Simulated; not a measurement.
# Two states of CrN

```yaml
crystal:
  lattice:
    - [2.07065, 4.14129, 2.07065]
    - [2.07065, 0.00000, 2.07065]
    - [-2.07065, 0.00000, 2.07065]
  atoms:
    - { symbol: Cr, position: [0.00000, 0.00000, 0.00000] }
    - { symbol: Cr, position: [0.50000, 0.00000, 0.50000] }
    - { symbol: N, position: [0.00000, 0.50000, 0.50000] }
    - { symbol: N, position: [0.50000, 0.50000, 0.00000] }
```

Method: r2SCAN; PAW, plane waves to 500 eV, 7×7×7 Γ-centred mesh, tetrahedron occupations, atoms fixed.

State A: Cr1 down, Cr2 up (collinear spin). State B: Cr1 up, Cr2 up (collinear spin).

Which state is lower, and how do they differ?

State A is lower by 98.9 meV an atom at zero smearing.

```json
{"state": "A", "free energy (meV/atom)": "0.0", "largest moment in a small sphere (μB)": "2.31", "net moment (μB/cell)": "0.00", "gap on mesh (eV)": "metal", "pressure (GPa)": "2.5", "largest force (eV/Å)": "0.00"}
{"state": "B", "free energy (meV/atom)": "98.9", "largest moment in a small sphere (μB)": "2.47", "net moment (μB/cell)": "5.91", "gap on mesh (eV)": "metal", "pressure (GPa)": "9.7", "largest force (eV/Å)": "0.00"}
```

Origin: a database entry at a rescaled volume. Caveats: empty levels are not fully converged; semilocal functionals often miss the gap of such magnets; the k mesh is coarse if the cell is a metal; forces and stress under tetrahedra may miss the slope of the energy.

Timing: of two timed runs behind this (inputs of 4 atoms), the shorter took 1.9 min of wall time and the longer 2.7 min, on one thread (processor not recorded). The program was a development build.
